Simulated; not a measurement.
# KMnF3: the effect of functional

Crystal: KMnF3.

```
Mn K F
1.0
     4.18930    0.00000    0.00000
     0.00000    4.18930    0.00000
     0.00000    0.00000    4.18930
Mn K F
1 1 3
Cartesian
  0.0000 0.0000 0.0000
  2.0947 2.0947 2.0947
  0.0000 0.0000 2.0947
  0.0000 2.0947 0.0000
  2.0947 0.0000 0.0000
```

Alike in all runs:

- Program: an electronic-structure code
- Task: band structure
- Potentials or basis: all-electron LAPW, scalar-relativistic
- Basis error allowed: 0.002 eV/atom
- k mesh: 6 × 6 × 6
- Occupations: fermi-dirac, width 0.05 eV
- Spin: collinear spin, ferromagnetic start
- Starting moments: [4.0, 0.0, 0.0, 0.0, 0.0] μB

| functional | cutoff | gap on the mesh (eV) | pressure (GPa) |
| --- | --- | --- | --- |
| LDA | 348 eV (chosen from the basis error) | 0.88 | -4.6 |
| PBEsol | 348 eV (chosen from the basis error) | ? | ? |
| r2SCAN | 349 eV (chosen from the basis error) | 2.03 | -0.3 |

What does the run with functional PBEsol give?

gap on the mesh 1.06 eV; pressure -0.4 GPa.

Caveats: a cell with one magnetic atom can't hold antiferromagnetic order, which such compounds often take.

Wall times with 5 atoms in the input: LDA band structure, 10 s; PBEsol band structure, 11 s; r2SCAN band structure, 16 s. They ran on 4 threads of Intel Xeon 6975P-C (Granite Rapids). Each time covers all that its run computed. The hosts were shared, so the times are rough. The program was a development build.
